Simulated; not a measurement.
KIO3: what changed settings do

The reference input for the program (plane-wave DFT with PAW):

```yaml
crystal:
  lattice:
    - [3.1550989494, 1.8215972278, 2.6789994021]
    - [-3.1550989494, 1.8215972278, 2.6789994021]
    - [0.0, -3.6431944555, 2.6789994021]
  atoms:
    - { symbol: K, position: [0.505789, 0.505789, 0.505789] }
    - { symbol: I, position: [0.004742, 0.004742, 0.004742] }
    - { symbol: O, position: [0.599984, 0.035378, 0.057337] }
    - { symbol: O, position: [0.035378, 0.057337, 0.599984] }
    - { symbol: O, position: [0.057337, 0.599984, 0.035378] }
basis:
  ecutwfc: 420
kpoints:
  mp_grid: { grid: [3, 3, 3] }
hamiltonian:
  xc: pbe
scf:
  occupations: { method: gaussian, width: 0.1 }
output:
  forces: true
  stress: true
  eigenvalues: true
```

Command:

```bash
dft run input.yaml --threads 1 --pin off --max-ram 1331MiB --backend cpu --events-out ev --progress --plain --runs-dir out
```

The run converges in 7 SCF iterations on 6 irreducible k-points: pressure 0.16 GPa, largest force 0.135 eV/Å, gap on the sampled k-points 3.90 eV.

The inputs are trials, many of them unsound on purpose. Their numbers show the effect of the settings and aren't properties of the material. Each trial's input is given as a difference from the reference's; energies are extrapolated to zero smearing where there is one, and pressure is positive in compression.

Trial 1:

```diff
 basis:
-  ecutwfc: 420
+  ecutwfc: 310
 hamiltonian:
+  hubbard: { sites: [{ species: O, l: p, u_eff: 1.2 }] }
```

The run converges in 9 SCF iterations on 6 irreducible k-points: pressure -0.74 GPa, largest force 0.081 eV/Å, gap on the sampled k-points 4.06 eV. It warns that the cutoff lies under the recommended one, 420 eV for these potentials. Under a U the state reached may not be the lowest.

Trial 2 (origin moved):

```diff
 crystal:
   atoms:
-    - { symbol: K, position: [0.505789, 0.505789, 0.505789] }
-    - { symbol: I, position: [0.004742, 0.004742, 0.004742] }
-    - { symbol: O, position: [0.599984, 0.035378, 0.057337] }
-    - { symbol: O, position: [0.035378, 0.057337, 0.599984] }
-    - { symbol: O, position: [0.057337, 0.599984, 0.035378] }
+    - { symbol: K, position: [0.680789, 0.726789, 0.868789] }
+    - { symbol: I, position: [0.179742, 0.225742, 0.367742] }
+    - { symbol: O, position: [0.774984, 0.256378, 0.420337] }
+    - { symbol: O, position: [0.210378, 0.278337, 0.962984] }
+    - { symbol: O, position: [0.232337, 0.820984, 0.398378] }
 basis:
-  ecutwfc: 420
+  ecutwfc: 460
 kpoints:
-  mp_grid: { grid: [3, 3, 3] }
+  mp_grid: { grid: [1, 1, 4] }
 hamiltonian:
-  xc: pbe
+  xc: pw92
 scf:
-  occupations: { method: gaussian, width: 0.1 }
+  occupations: { method: fermi_dirac, width: "600 K" }
```

The run converges in 9 SCF iterations on 3 irreducible k-points: pressure -8.88 GPa, largest force 3.194 eV/Å, gap on the sampled k-points 4.84 eV. It warns that the mesh lowers the symmetry.

Trial 3:

```diff
 scf:
-  occupations: { method: gaussian, width: 0.1 }
+  occupations: { method: fermi_dirac, width: "300 K" }
```

The run converges in 7 SCF iterations on 6 irreducible k-points: the reference's energy to 0.01 meV per atom, pressure 0.16 GPa, largest force 0.135 eV/Å, gap on the sampled k-points 3.90 eV.

Trial 4:

```diff
 hamiltonian:
+  dispersion: d4
```

The run converges in 7 SCF iterations on 6 irreducible k-points: pressure -1.03 GPa, largest force 0.137 eV/Å, gap on the sampled k-points 3.90 eV.

Trial 5:

```diff
 basis:
-  ecutwfc: 420
+  ecutwfc: "9 Ha"
 kpoints:
-  mp_grid: { grid: [3, 3, 3] }
+  mp_grid: { kspacing: 0.63 }
 hamiltonian:
-  xc: pbe
+  xc: lda
+  dispersion: d3bjatm
 scf:
-  occupations: { method: gaussian, width: 0.1 }
+  occupations: { method: tetrahedron_uncorrected }
+  lower_state_search: standard
+  max_iter: 80
+  convergence: { dr2_threshold: "1e-11 eV" }
 output:
-  stress: true
+  stress: false
```

The run converges in 10 SCF iterations on 6 irreducible k-points: largest force 0.339 eV/Å (unreliable at so low a cutoff), gap on the sampled k-points 3.82 eV. It warns that the printed bands weren't solved further after the SCF; that the cutoff lies under the recommended one, 420 eV for these potentials; that the dispersion damping is borrowed from another functional.

Trial 6:

```diff
 basis:
-  ecutwfc: 420
+  ecutwfc: 510
```

The run converges in 7 SCF iterations on 6 irreducible k-points: energy 3.57 meV per atom below the reference, pressure 0.16 GPa, largest force 0.134 eV/Å, gap on the sampled k-points 3.90 eV.

Trial 7:

```diff
 crystal:
   atoms:
-    - { symbol: K, position: [0.505789, 0.505789, 0.505789] }
-    - { symbol: I, position: [0.004742, 0.004742, 0.004742] }
-    - { symbol: O, position: [0.599984, 0.035378, 0.057337] }
-    - { symbol: O, position: [0.035378, 0.057337, 0.599984] }
-    - { symbol: O, position: [0.057337, 0.599984, 0.035378] }
+    - { symbol: K, position: [1.430789, 0.726789, 0.879789] }
+    - { symbol: I, position: [0.929742, 0.225742, 0.378742] }
+    - { symbol: O, position: [1.524984, 0.256378, 0.431337] }
+    - { symbol: O, position: [0.960378, 0.278337, 0.973984] }
+    - { symbol: O, position: [0.982337, 0.820984, 0.409378] }
 scf:
-  occupations: { method: gaussian, width: 0.1 }
+  occupations: { method: methfessel_paxton, width: "0.02 Ry" }
+  max_iter: 69
+accuracy: accurate
```

The program refuses the input:

```text
Error: YAML parse error: error: line 25 column 1: unknown variant `accurate`, expected one of low, medium, high
```

Next try, with these keys changed back:

```diff
-accuracy: accurate
```

The run converges in 7 SCF iterations on 6 irreducible k-points: the reference's energy to 0.01 meV per atom, pressure 0.16 GPa, largest force 0.135 eV/Å, gap on the sampled k-points 3.90 eV.

Trial 8:

```diff
 basis:
-  ecutwfc: 420
+  ecutwfc: 210
 kpoints:
-  mp_grid: { grid: [3, 3, 3] }
+  mp_grid: { grid: [2, 1, 1] }
 scf:
-  occupations: { method: gaussian, width: 0.1 }
+  occupations: { method: gaussian }
```

The run converges in 9 SCF iterations on 2 irreducible k-points: energy 3.99 eV per atom above the reference, pressure 0.75 GPa (unreliable at so low a cutoff), largest force 4.105 eV/Å (unreliable too), gap on the sampled k-points 4.84 eV. It warns that the cutoff lies under the recommended one, 420 eV for these potentials; that the mesh lowers the symmetry.

Trial 9:

```diff
 basis:
-  ecutwfc: 420
+  ecutwfc: "22 Ha"
 kpoints:
-  mp_grid: { grid: [3, 3, 3] }
+  mp_grid: { kspacing: 1.3 }
 scf:
+  max_iter: 66
+magnetization:
+  magnetic_field: [0, 0, 5]
```

The program refuses the input:

```text
Error: inconsistent input (magnetization.spin_polarized): false but per-atom `spin:`, `per_species`, `initial_magnetization`, `magnetic_field`, or `spin_locking` is set
```

Next try, with these keys changed back:

```diff
-magnetization:
-  magnetic_field: [0, 0, 5]
```

The run converges in 7 SCF iterations on 4 irreducible k-points: energy 83.5 meV per atom above the reference, pressure 1.35 GPa, largest force 0.756 eV/Å, gap on the sampled k-points 2.54 eV.

Trial 10:

```diff
 basis:
-  ecutwfc: 420
+  ecutwfc: 330
 kpoints:
+  band_path: { path: [VBM, CBM], npoints: 5 }
 hamiltonian:
-  xc: pbe
+  xc: lda
 scf:
+  max_iter: 20
```

The run converges in 7 SCF iterations on 6 irreducible k-points: pressure -5.46 GPa, largest force 0.323 eV/Å, gap on the sampled k-points 3.83 eV. It warns that the cutoff lies under the recommended one, 420 eV for these potentials.

Wall times with 5 atoms in the input, where recorded: LDA+D3(BJ)+ATM single point, 3 s; PBE single point (6 runs), 1.6 to 3.9 s each; PBE+D4 single point, 4.1 s; PBE+U single point, 4.4 s; LDA single point (2 runs), 2.5 to 21 s each. They ran on one thread (processor not recorded). This isn't a like-for-like benchmark. The program was a development build.
